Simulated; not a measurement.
## Sn2Ir: the effect of functional

The system is Sn2Ir.

```
CELL_PARAMETERS angstrom
0.00000 3.21070 3.21070
3.21070 0.00000 3.21070
3.21070 3.21070 0.00000
ATOMIC_POSITIONS crystal
Ir 0.00000 0.00000 0.00000
Sn 0.75000 0.75000 0.75000
Sn 0.25000 0.25000 0.25000
```

The cell isn't the ideal one: volume scaled by 1.04.

Alike in all runs:

| Property | Result |
| --- | --- |
| Program | unnamed code |
| Task | single point |
| Potentials or basis | built-in PAW |
| k mesh | 7 × 7 × 7 |
| Occupations | fermi-dirac, width 0.05 eV |
| Spin | no spin polarisation |

Question: One run gave: pressure -6.5 GPa. Which functional did it use?
A. PBEsol
B. r2SCAN
C. LDA

Answer: C.

| functional | cutoff | pressure (GPa) |
| --- | --- | --- |
| LDA | 420 eV (not typed: the program's choice for these potentials) | -6.5 |
| PBEsol | 420 eV (not typed: the program's choice for these potentials) | -4.2 |
| r2SCAN | 500 eV (not typed: the program's choice for these potentials) | -3.5 |

Caveats: the PAW data sets come from PBE, with cores solved anew for the run's functional, which leaves a small shift of forces and pressure.

Runs at the PBE level aren't shown here.

Wall-clock times with 3 atoms in the input: LDA single point, 0.47 s; PBEsol single point, 0.53 s; r2SCAN single point, 1.2 s. They ran on 2 threads of AMD EPYC 9R45 (Zen 5). Each time covers all that its run computed. The hosts were shared, so the times are rough. The program was a development build.
